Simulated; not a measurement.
This script makes an equation of state with a fit of MgCd, space group P-6m2 with the program's Python interface.

`eos.py`
```python
"""Bulk modulus of MgCd from an E(V) curve."""

import dft as az
import numpy as np

vectors0 = np.array([
    [3.168343, 0.0, 0.0],
    [-1.584172, 2.743866, 0.0],
    [0.0, 0.0, 4.932693],
])
sites = [
    ("Mg", (0.0, 0.0, 0.5)),
    ("Cd", (2 / 3, 1 / 3, 0.0)),
]


def build(cell):
    crystal = az.Crystal(lattice=az.Lattice.of(cell))
    for symbol, position in sites:
        crystal = crystal.atom(symbol, position)
    return crystal


def main() -> None:
    # uniform scaling of the cell
    volumes, energies = [], []
    for scale in np.linspace(0.94, 1.06, 7):
        cell = vectors0 * scale ** (1 / 3)
        calc = (
            build(cell).calculation()
            .pseudopotentials("paw", paw={"folder": "soft_1"})
            .functional("PBEsol")
            .occupations("Fermi-Dirac", width=0.1)
            .basis(500)
            .kpoints(10, 10, 6)
        )
        data = calc.run(threads=1).report
        volumes.append(abs(np.linalg.det(cell)) / len(sites))
        energies.append(data["free_energy_ev"] / len(sites))
        print(f"V = {volumes[-1]:8.4f} A^3/atom  F = {energies[-1]:.5f} eV/atom")

    # third-order Birch-Murnaghan: a cubic in V^(-2/3)
    x = np.array(volumes) ** (-2 / 3)
    poly = np.polynomial.Polynomial.fit(x, energies, 3).convert()
    roots = poly.deriv().roots()
    x0 = min((r.real for r in roots if abs(r.imag) < 1e-9 and poly.deriv(2)(r.real) > 0), key=lambda r: abs(r - x.mean()))
    v0 = x0 ** -1.5
    b0 = 4 / 9 * poly.deriv(2)(x0) * v0 ** (-7 / 3) * 160.21766
    b1 = 4 + 2 / 3 * x0 * poly.deriv(3)(x0) / poly.deriv(2)(x0)
    print(f"V0 = {v0:.4f} A^3/atom, B0 = {b0:.1f} GPa, dB/dP = {b1:.2f}")


if __name__ == "__main__":
    main()
```

Its results, one of them left out:

| V (Å³/atom) | F less the lowest row shown (meV/atom) |
| --- | --- |
| 20.155 | 6.93 |
| 20.584 | 1.97 |
| 21.012 | 0.00 |
| 21.441 | 0.70 |
| 21.870 | 3.77 |
| 22.299 | 8.96 |
| 22.728 | ? |

What is the missing energy at 22.728 Å³ an atom?

A third-order Birch-Murnaghan fit, E = E0 + (9 V0 B0 / 16) [(t - 1)³ B' + (t - 1)² (6 - 4t)] with t = (V0/V)^(2/3), through the 6 rows shown gives V0 = 21.108 Å³, B0 = 47.7 GPa, B' = 4.70 and E0 = -0.06 meV. At V = 22.728 Å³, t = 0.95190, and the fit extrapolates to 16.04 meV. The run gave 16.03 meV, a miss of 0.01 meV.

Notes:
- Shape and fractional positions are held along the curve, so the bulk modulus is an upper value where they are free to relax, by a factor of two or more in layered or hydrogen-bonded cells.
- For a metal this k-point mesh is coarse: on a finer one energies can move by several to tens of meV an atom and pressures by half a GPa or more, differences at one mesh by less.
- The PAW files read here were made with PBE, not with each functional that runs on them.
- This cell is a computed structure, which may not be the phase found in nature.
- Hardware and time: 20 s on 1 thread of Intel(R) Xeon(R) Processor @ 2.30GHz, on a shared host, peak memory 0.54 GiB.
